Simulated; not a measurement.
The system is TlCl.

```
Tl Cl
1.0
     3.83400    0.00000    0.00000
     0.00000    3.83400    0.00000
     0.00000    0.00000    3.83400
Tl Cl
1 1
Direct
  0.00000 0.00000 0.00000
  0.50000 0.50000 0.50000
```

| Item | Value |
| --- | --- |
| Program | unnamed code |
| Task | relaxation of cell and atoms |
| Functional | PBE |
| Dispersion | D3(BJ) |
| Potentials or basis | built-in PAW |
| Cutoff | 420 eV (not typed: the program's choice for these potentials) |
| k mesh | 7 × 7 × 7 |
| Occupations | fermi-dirac, width 0.05 eV |
| Spin | no spin polarisation |

At the start: volume 28.18 Å³/atom.

Q: Where does the relaxation end?

A: It ends after 8 steps and the volume is 30.06 Å³/atom (+6.7 %); space group Pm-3m (No. 221, to 0.05 Å).

Step by step:
```
step  energy change (eV)  largest force (eV/Å)  volume (Å³)
   1              0.0000                0.0000        56.36
   2             -0.0022                0.0000        56.96
   3             -0.0160                0.0000        58.27
   4             -0.0234                0.0000        61.89
   5             -0.0343                0.0000        60.45
   6             -0.0348                0.0000        59.96
   7             -0.0349                0.0000        60.13
   8             -0.0354                0.0000        60.13
```

Final structure:
```
Tl Cl
1.0
     3.91764    0.00000    0.00000
     0.00000    3.91764    0.00000
     0.00000    0.00000    3.91764
Tl Cl
1 1
Direct
  0.00000 0.00000 0.00000
  0.50000 0.50000 0.50000
```

Caveat: the plane-wave basis is chosen anew once the cell has moved, so the energies of steps on either side of that aren't comparable.

The PBE+D3(BJ) cell relaxation behind this (2 atoms in its input) needed 7.8 s (wall time) on 2 threads of Intel Xeon at 2.5 GHz (Skylake/Cascade Lake), with a peak memory of 0.35 GiB. Command: `dft run input.yaml --threads 2 --pin off --max-ram 5632MiB --backend cpu --events-out ev --progress --plain --runs-dir out`. The host was shared, and the program was a development build.
